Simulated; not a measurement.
## YTe: changes ranked by their effect on the pressure

```yaml
crystal:
  lattice:
    - [0.00000, 3.04750, 3.04750]
    - [3.04750, 0.00000, 3.04750]
    - [3.04750, 3.04750, 0.00000]
  atoms:
    - { symbol: Y, position: [0.00000, 0.00000, 0.00000] }
    - { symbol: Te, position: [0.50000, 0.50000, 0.50000] }
```

Atoms are numbered in the order listed.

The cell is COD entry 9008769, as deposited and not checked against the literature; nothing was relaxed.

Spin polarisation is left out, and whether a magnetic state lies lower isn't shown here.

The calculation used DFT, PBE, all-electron LAPW, scalar-relativistic.

Settings: a Γ-centred 12×12×12 k mesh, Fermi–Dirac smearing of 0.05 eV, basis error target 0.5 meV/atom, no spin polarisation.

Spin–orbit coupling is off unless a change turns it on.

In this reference run the pressure is 2.4 GPa (positive in compression). Each change below is made alone, on the same k mesh, with fractional coordinates held unless an atom is moved; x, y and z are the Cartesian axes.

(1) Order the changes by the shift of the pressure, most negative first.
A. volume scaled by 0.97
B. no relativity
C. volume scaled by 1.03
D. functional lda
E. spin-orbit coupling on
F. functional pbesol

## Answers

(1) D (-4.7 GPa), F (-2.9 GPa), C (-2.0 GPa), E (0.0 GPa), B (+0.9 GPa), A (+2.3 GPa).

Timing: 7 timed runs behind this (inputs of 2 atoms) took 10 to 93 s of wall time each (median 27 s), on one thread (processor not recorded). Launch command: `dft run input.yaml --threads 1 --pin off --max-ram 2048MiB --backend cpu --events-out ev --progress --plain --runs-dir out`. The program was a development build.
